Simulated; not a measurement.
# CaPb3: compression at zero temperature

An exercise on one series of results from a longer session: the logs are not shown, and one member is left open.

Method: DFT PBEsol, scalar-relativistic, plane waves, PAW.

1 further run of the same task is left out (set aside as unsound or not needed).

## The structure to begin with

It takes space group Pm-3m (No. 221, cubic). Conventional cell: a = 4.862 Å, b = 4.862 Å, c = 4.862 Å, α = 90.00°, β = 90.00°, γ = 90.00°. Ca (site symmetry m-3m) has 12 Pb at 3.44 Å in its first shell of neighbours. Around Pb (site symmetry 4/mmm) lie 4 Ca at 3.44 Å and 8 Pb at 3.44 Å.

As a file:

```
CELL_PARAMETERS angstrom
4.86150 0.00000 0.00000
0.00000 4.86150 0.00000
0.00000 0.00000 4.86150
ATOMIC_POSITIONS crystal
Ca 0.00000 0.00000 0.00000
Pb 0.00000 0.50000 0.50000
Pb 0.50000 0.00000 0.50000
Pb 0.50000 0.50000 0.00000
```

It is the result of an earlier relaxation at this level (volume 28.72 Å³/atom; gap on the mesh: none (metal)).

The first run:

Input file input.yaml:

```yaml
crystal:
  lattice:
    - [4.8927119433, 0.0, 0.0]
    - [0.0, 4.8927119433, 0.0]
    - [0.0, 0.0, 4.8927119433]
  atoms:
    - { symbol: Ca, position: [0.0, 0.0, 0.0] }
    - { symbol: Pb, position: [0.0, 0.5, 0.5] }
    - { symbol: Pb, position: [0.5, 0.0, 0.5] }
    - { symbol: Pb, position: [0.5, 0.5, 0.0] }
basis:
  ecutwfc: 420
kpoints:
  mp_grid: { grid: [10, 10, 10] }
hamiltonian:
  xc: pbesol
scf:
  occupations: { method: gaussian, width: 0.1 }
output:
  forces: true
  stress: true
  eigenvalues: true
relax:
  adjacent_minimum: "off"
  f_tol: 0.008
  max_steps: 50
  cell: { stress_tol: 0.08, p_target: -2.0 }
```

Command:

```
> dft run input.yaml --threads 1 --pin off --max-ram 2560MiB --backend cpu --events-out ev --progress --plain --runs-dir out
```

Among the steps run: Relaxing at -2 GPa; Target pressure 2 GPa; Target pressure 5 GPa; 10 GPa; 20 GPa; 40 GPa.

One table of the session follows, with a row left open; its other results are not shown here.

Lengths are those of the vectors of the cell that was run:

| P (GPa) | V (Å³/atom) | a (Å) | b (Å) | c (Å) | ΔH (eV/atom) |
| --- | --- | --- | --- | --- | --- |
| -2 | 30.21 | 4.944 | 4.944 | 4.944 | -0.367 |
| 0 | 28.72 | 4.862 | 4.862 | 4.862 | 0.000 |
| 2 | 27.57 | 4.796 | 4.796 | 4.796 | 0.351 |
| 5 | 26.21 | 4.715 | 4.715 | 4.715 | 0.854 |
| 10 | ? | ? | ? | ? | ? |
| 20 | 22.26 | 4.465 | 4.465 | 4.465 | 3.097 |
| 40 | 19.65 | 4.283 | 4.283 | 4.283 | 5.697 |

Q: Estimate the row for P (GPa) = 10 from the others.

Worked estimate for «V (Å³/atom)». A straight line through the neighbours (5, 26.21) and (20, 22.26) gives 26.21 + (22.26 − 26.21) × (10 − 5) / (20 − 5) = 24.89; a parabola fitted to 4 rows on both sides gives 24.77.

The run gave: V (Å³/atom): 24.52; a (Å): 4.611; b (Å): 4.611; c (Å): 4.611; ΔH (eV/atom): 1.644. In «V (Å³/atom)» the line misses by +0.37 and the parabola by +0.25.

ΔH is E + PV over the energy at zero pressure; a, b and c are the vectors of the computed cell. 

Cost: 7 timed runs behind this (inputs of 4 atoms) took 33 to 42 s of wall time each (median 38 s), on one thread of Arm Neoverse V2 or Intel Xeon Platinum 8488C (Sapphire Rapids). Of these: PBEsol cell relaxation, 42 s. The hosts were shared, so the times are rough. The program was a development build.
